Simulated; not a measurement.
# InGaP2: an alloy series on one sublattice

InGaP2, R3m, a = 4.014 Å, c = 19.765 Å. The structure is a Materials Project entry; whether it is the stable form wasn't checked. The program: r2SCAN, PAW, 500 eV, Γ-centred 6×6×4 mesh on 16 atoms, Gaussian smearing 0.02 eV; no spin polarisation. Al replaces In on a share x of its sites in ordered cells of 16 atoms, relaxed within their symmetry; both ends keep this structure. The mixing energy is per mixed site over the two ends. The end at x = 1, AlGaP2, was made by replacing every In; whether it exists in this structure wasn't checked, and against its stable phases the mixing energies would lie higher.

| x | mixing energy (meV/site) | V (Å³/atom) |
| --- | --- | --- |
| 0.000 | 0.0 | 22.980 |
| 0.250 | 14.2 | 22.302 |
| 0.500 | ? | ? |
| 0.750 | 15.3 | 21.022 |
| 1.000 | 0.0 | 20.417 |

Problem. Fit the regular-solution form ΔH = Ω x(1 − x), and V = the straight line between the end volumes + b x(1 − x), to the other rows and predict the missing row.

Solution. With w = x(1 − x): x = 0.250, w = 0.1875, ΔH/w = 76, excess volume -0.037; x = 0.750, w = 0.1875, ΔH/w = 82, excess volume -0.036. Least squares through zero (Σ w·y / Σ w²) gives Ω = 78.67 meV and b = -0.1947 Å³. At face value a random solution would unmix below Ω/2k_B = 460 K. At x = 0.500, w = 0.2500: ΔH = 19.7 meV/site and V = 21.650 Å³/atom (computed 21.649). The run gave 19.6 meV/site, so the fit is 0.1 meV/site too high, within the rms miss on the fitted rows (0.6 meV/site).

Cost: 5 runs of about 70 core-minutes in all, on Oxide Virtual Turin-like Processor (Zen 5) (shared hosts).